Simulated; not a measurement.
The calculation used DFT PBE, scalar-relativistic, plane waves, PAW. Settings: cutoff 420 eV, Γ-centred meshes spaced at most about 0.3 Å⁻¹, and about 0.25 Å⁻¹ or finer for metals (2π included), Gaussian smearing. No spin polarisation.

These are static total energies at zero pressure.

Compare these two cells of TiTe2, each relaxed at this level.

A. Space group Pnnm (No. 58), orthorhombic, a = 6.141 Å, b = 7.043 Å, c = 3.736 Å. Ti is surrounded by 6 Te at 2.74–2.82 Å; Te is surrounded by 3 Ti at 2.74–2.82 Å.

B. Space group P4/nmm (No. 129), tetragonal, a = 4.518 Å, c = 7.451 Å. Ti is surrounded by 5 Te at 2.85–2.87 Å and 4 Te at 3.37 Å; around Te on a site of symmetry -4m2 lie 4 Ti at 2.87 Å, 4 Te at 3.19 Å and 4 Te at 3.62 Å; Te on a site of symmetry 4mm is surrounded by 1 Ti at 2.85 Å, 4 Ti at 3.37 Å and 8 Te at 3.62–3.66 Å.

Question: Which is lower in energy, and by how much?

Answer: A is lower, by 290 meV/atom. A has the CaCl2 type, space group Pnnm (No. 58), 26.9 Å³/atom and no gap on its mesh; B has space group P4/nmm (No. 129), 25.3 Å³/atom and no gap. Counting Te atoms around Ti (those within 1.25 times the shortest such distance or 1.15 times the sum of covalent radii; a plus sign parts nearer from farther groups), A has Ti 6 and B has Ti 5+4. The lower one is the more open, so pressure narrows the difference. Both come from invented guesses. The lowest form computed isn't among them: it has the cadmium iodide type, space group P-3m1 (No. 164), 28.4 Å³/atom, is reached from a cell as deposited in COD and lies 95 meV/atom below the best shown.

Spin–orbit coupling, which can matter for Te, is left out. Cells relaxed within their symmetry can be saddle points. Some candidate types were left out of the draw beforehand, so a known form may be missing.

The preference for A fits the bonding expected of titanium with a heavy, soft chalcogen. Six short Ti–Te contacts let the empty Ti d states mix strongly with Te p states. In B, titanium has only five comparably short contacts, all longer than those in A, and the four at 3.37 Å can add little. B also contains a square Te net with contacts of 3.19 Å, too long for full Te–Te single bonds but short enough for appreciable p–p repulsion or partial bonding. Its denser packing therefore probably comes at the expense of good Ti–Te bonding.

Octahedral coordination alone doesn't settle the structure, since the cadmium iodide type has it too and lies lower still. There the octahedra share edges within layers, an arrangement that suits polarisable anions such as telluride and agrees with the known structure of TiTe2. The smaller volume of B doesn't make it a predicted high-pressure phase, because other dense structures could become favourable first.
